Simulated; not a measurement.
# YP: a film clamped to a substrate

All numbers below come from an electronic-structure code, DFT PBE, scalar-relativistic, plane waves, PAW. The runs took a 420 eV cutoff, a Γ-centred 14×14×14 mesh and Gaussian smearing (0.15 eV). No spin polarisation. Energies are free energies at this smearing, counted from the undisturbed cell; pressure is positive in compression.

The undisturbed cell (as given, not relaxed at this level; it stands at 0.4 GPa, and it needn't be the usual structure):

```
Y P
1.0
     0.00000    2.83100    2.83100
     2.83100    0.00000    2.83100
     2.83100    2.83100    0.00000
Y P
1 1
Direct
  0.50000 0.50000 0.50000
  0.00000 0.00000 0.00000
```

The cell (2 atoms, V0 = 45.38 Å³) is strained by p along both x and y and by q along z, fractional coordinates fixed. τp = (1/V0) ∂E/∂p = (σxx + σyy)(1 + p)(1 + q) and τq = (1/V0) ∂E/∂q = σzz(1 + p)², with tension positive.

```csv
p,q,ΔE (meV/atom),τp (GPa),τq (GPa)
0.000,0.000,0.00,-0.73,-0.37
-0.050,0.000,102.46,-30.57,-3.07
0.050,0.000,63.99,17.17,2.64
0.000,-0.050,46.47,-3.52,-14.02
0.000,0.050,26.87,2.15,7.15
```

Task: Get the second derivatives of the energy density.

Result: Central differences give A = ∂τp/∂p = 477 GPa (C11 + C22 + 2 C12), C = ∂τq/∂q = 212 GPa (C33) and the cross term B = ∂τq/∂p = 57 GPa (C13 + C23); ∂τp/∂q = 57 GPa must equal B, and any difference shows higher-order terms. Steps this large leave an error of some per cent of A or C in all of these, which can swamp a small B. The ions are clamped. In a cubic crystal C11 = C = 212, C12 = B/2 = 28.5 GPa and A should be 2(C11 + C12) = 480 GPa; the bulk modulus is (C11 + 2 C12)/3 = 90 GPa.

Task: A film of this crystal grows with z along the normal on a substrate that imposes p. How does its thickness respond, and what does the misfit cost?

Result: Count p and q from the stress-free cell. A free surface needs τq = 0, so q = −(B/C) p = -0.27 p. The energy density left is (A − B²/C) p²/2 = M p², with the biaxial modulus M = 231 GPa; a misfit of 1 % costs 3.27 meV/atom, against 3.38 meV/atom if the thickness were held.

At p = 0.050 the energies along q are 90.0 (q = -0.050), 64.0 (q = 0.000), 112.3 (q = 0.050) meV/atom.

Task: Does the linear rule hold at this misfit?

Result: A parabola through the lowest point and its neighbours has its minimum at q = -0.008, 63.2 meV/atom. With the stress left in the starting cell, τp0 and τq0, linear elasticity gives q = −(τq0 + Bp)/C = -0.012 and E = V0(τp0 p + τq0 q + Ap²/2 + Bpq + Cq²/2)/N = 77.3 meV/atom. The energies differ by more than a tenth, so the quadratic law fails here: the gap holds the anharmonic part, with some error from the wide steps. Cubic terms also shift the vertex of so wide a parabola.

In a metal these slopes depend on the k mesh and the smearing.

Timing: 11 of the runs behind this (PBE single point; inputs of 2 atoms) took 2.2 to 6.1 s of wall time each (median 5 s), on one thread (processor not recorded). Launch command: `dft run input.yaml --threads 1 --pin off --max-ram 1228MiB --backend cpu --events-out ev --progress --plain --runs-dir out`. The program was a development build.
